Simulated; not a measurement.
Starting structure of a cell relaxation (symmetry kept):

```yaml
crystal:
  lattice:
    - [0.00000, 2.21580, 2.21580]
    - [2.21580, 0.00000, 2.21580]
    - [2.21580, 2.21580, 0.00000]
  atoms:
    - { symbol: Ti, position: [0.00000, 0.00000, 0.00000] }
    - { symbol: H, position: [0.25000, 0.25000, 0.25000] }
    - { symbol: H, position: [0.75000, 0.75000, 0.75000] }
```

All numbers below come from DFT PBE, scalar-relativistic, plane waves, PAW.

Plane waves to 420 eV, a k mesh through Γ of 16×16×16 on the computed 3-atom cell and Gaussian smearing (0.10 eV); no spin polarisation.

Q: What does it relax to?

A: The volume goes down by 0.04 Å³/atom to 7.21 Å³/atom, and the energy falls by 0.1 meV/atom. Final structure:
```cif
data_structure
_symmetry_space_group_name_H-M 'P 1'
_symmetry_Int_Tables_number 1
_cell_length_a 3.1273
_cell_length_b 3.1273
_cell_length_c 3.1273
_cell_angle_alpha 60.000
_cell_angle_beta 60.000
_cell_angle_gamma 60.000
_cell_volume 21.63
loop_
_atom_site_label
_atom_site_type_symbol
_atom_site_fract_x
_atom_site_fract_y
_atom_site_fract_z
_atom_site_occupancy
Ti1 Ti 0.00000 0.00000 0.00000 1
H1 H 0.25000 0.25000 0.25000 1
H2 H 0.75000 0.75000 0.75000 1
```

Run time: a run of the PBE cell relaxation behind this (3 atoms in its input) took 11 s of wall time on one thread of Arm Neoverse V1. Command: `dft run input.yaml --threads 1 --pin off --max-ram 2560MiB --backend cpu --events-out ev --progress --plain --runs-dir out`. The host was shared with other jobs. The program was a development build.
